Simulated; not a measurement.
Band table of LiAg

```yaml
crystal:
  lattice:
    - [3.12274, 0.00000, 0.00000]
    - [0.00000, 3.12274, 0.00000]
    - [0.00000, 0.00000, 3.12274]
  atoms:
    - { symbol: Li, position: [0.50000, 0.50000, 0.50000] }
    - { symbol: Ag, position: [0.00000, 0.00000, 0.00000] }
```

Atom numbers follow the list: Li1, Ag2.

Structure from Materials Project entry mp-2426 (possibly hypothetical), not relaxed further.

Theory: DFT, LDA, all-electron LAPW, Dirac equation with spin-orbit coupling.

Sampling and basis: a Γ-centred 12×12×12 k mesh, Fermi–Dirac smearing of 0.05 eV, basis error target 1 meV/atom, no spin polarisation.

Path points, in fractions of the reciprocal vectors: Γ (0.000, 0.000, 0.000), X (0.000, 0.500, 0.000), M (0.500, 0.500, 0.000), R (0.500, 0.500, 0.500). Levels in eV from the Fermi level, one of each degenerate spinor pair; bands 11 to 27, counted from the lowest band of the run. The gap is zero.

```
# k(1/Å) point b11 b13 b15 b17 b19 b21 b23 b25 b27
0.000 Γ -6.30 -5.52 -5.52 -4.02 -4.02 -3.70 6.67 6.97 6.97
0.201 - -6.17 -5.50 -5.44 -4.08 -4.04 -3.74 5.89 7.02 7.21
0.402 - -5.91 -5.46 -5.11 -4.20 -4.12 -3.80 4.05 7.68 7.89
0.604 - -5.74 -5.41 -4.55 -4.25 -4.11 -3.82 2.09 8.74 8.94
0.805 - -5.66 -5.37 -4.57 -4.37 -3.83 -3.01 0.21 10.10 10.30
1.006 X -5.64 -5.35 -4.61 -4.41 -3.82 -1.65 -1.38 11.58 11.62
1.207 - -5.53 -5.28 -4.67 -4.45 -3.87 -1.60 -1.22 10.02 10.37
1.408 - -5.37 -5.11 -4.71 -4.45 -3.99 -1.46 -0.83 7.87 8.72
1.610 - -5.29 -5.27 -4.41 -4.28 -4.03 -1.14 -0.41 5.50 7.78
1.811 - -5.47 -5.21 -4.40 -4.26 -3.60 -0.54 -0.08 3.49 7.22
2.012 M -5.53 -5.18 -4.40 -4.28 -3.40 -0.09 0.13 2.45 7.04
2.297 - -5.40 -5.23 -4.39 -4.26 -3.74 -1.46 0.64 3.92 7.50
2.581 - -5.36 -5.10 -4.43 -4.33 -4.07 -3.32 2.06 5.17 9.55
2.866 - -5.56 -5.14 -4.97 -4.32 -4.15 -3.94 3.86 5.82 8.62
3.150 - -6.03 -5.45 -5.41 -4.12 -4.07 -3.78 5.75 6.49 7.35
3.435 Γ -6.30 -5.52 -5.52 -4.02 -4.02 -3.70 6.67 6.97 6.97
3.783 - -5.88 -5.40 -5.39 -4.14 -4.10 -3.82 5.89 6.06 7.11
4.132 - -5.12 -5.09 -4.84 -4.31 -4.29 -3.93 4.65 4.76 7.44
4.480 - -5.14 -5.14 -4.73 -4.27 -4.13 -1.99 3.95 4.05 7.39
4.829 - -5.46 -5.45 -5.13 -3.67 -3.63 1.20 3.92 4.11 7.08
5.177 R -5.60 -5.60 -5.29 -3.39 -3.39 4.00 4.54 4.54 6.41
5.462 - -5.53 -5.48 -5.18 -3.64 -3.49 2.24 2.97 4.97 6.61
5.746 - -5.33 -5.23 -4.86 -4.18 -3.82 0.10 1.24 6.55 7.11
6.031 - -5.13 -5.05 -4.65 -4.63 -4.13 -1.10 -0.13 8.05 8.55
6.316 - -5.41 -5.24 -4.70 -4.51 -3.93 -1.55 -1.04 9.52 10.34
6.600 X -5.64 -5.35 -4.61 -4.41 -3.82 -1.65 -1.38 11.58 11.62
8.023 R -5.60 -5.60 -5.29 -3.39 -3.39 4.00 4.54 4.54 6.41
8.224 - -5.58 -5.52 -5.23 -3.56 -3.39 3.30 3.64 3.92 6.51
8.425 - -5.55 -5.32 -5.03 -4.00 -3.40 2.09 2.35 3.22 6.65
8.626 - -5.54 -5.07 -4.72 -4.44 -3.40 0.99 1.23 2.77 6.83
8.828 - -5.53 -5.09 -4.49 -4.41 -3.40 0.21 0.43 2.53 6.98
9.029 M -5.53 -5.18 -4.40 -4.28 -3.40 -0.09 0.13 2.45 7.04
```

The run behind this (2 atoms in its input) took 45 s of wall time on one thread (processor not recorded). Launch command: `dft run input.yaml --threads 1 --pin off --max-ram 2048MiB --backend cpu --events-out ev --progress --plain --runs-dir out`. The program was a development build.
